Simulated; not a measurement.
## Equation of state of YS under PBEsol

It takes space group Fm-3m (No. 225, cubic). The conventional cell has a = 5.487 Å, b = 5.487 Å, c = 5.487 Å, α = 90.00°, β = 90.00°, γ = 90.00°. Y (site symmetry m-3m) has 6 S at 2.74 Å as nearest neighbours. S (site symmetry m-3m) has 6 Y at 2.74 Å as nearest neighbours.

The cell was scaled at fixed shape and fractions and run with an electronic-structure code, all-electron LAPW, scalar-relativistic; PBEsol, k mesh 8 × 8 × 8 on the cell of 2 atoms, fermi-dirac occupations of 0.05 eV, no spin polarisation, no spin-orbit coupling. Energies are those that the program minimises, any entropy of the smearing included. For a metal such a mesh isn't converged to the digits shown.

```csv
V (Å³/atom),energy over the lowest row (meV/atom)
19.4140,15.32
19.8270,?
20.2401,0.00
20.6531,1.05
21.0662,7.10
21.4793,17.65
21.8923,32.24
```

Task: Fit the third-order Birch-Murnaghan form, give V0, B0 and B′, and predict the energy left open.

Result: With y = (V0/V)^(2/3), E = E0 + (9 V0 B0/16) [(y - 1)³ B′ + (y - 1)² (6 - 4y)]. Least squares through the rows shown give V0 = 20.3642 Å³/atom, E0 = -0.24 meV, B0 = 103.3 GPa (1 eV/Å³ = 160.218 GPa) and B′ = 4.36, with a largest miss of 0.01 meV. At V = 19.8270 the form with these constants gives 4.55 meV; the run gave 4.54 meV an atom.

The PBEsol equation of state behind this (2 atoms in its input) took 55 s on one thread of AMD EPYC 7R43 (Zen 3). The host was shared, so the time is rough. The program was a development build.
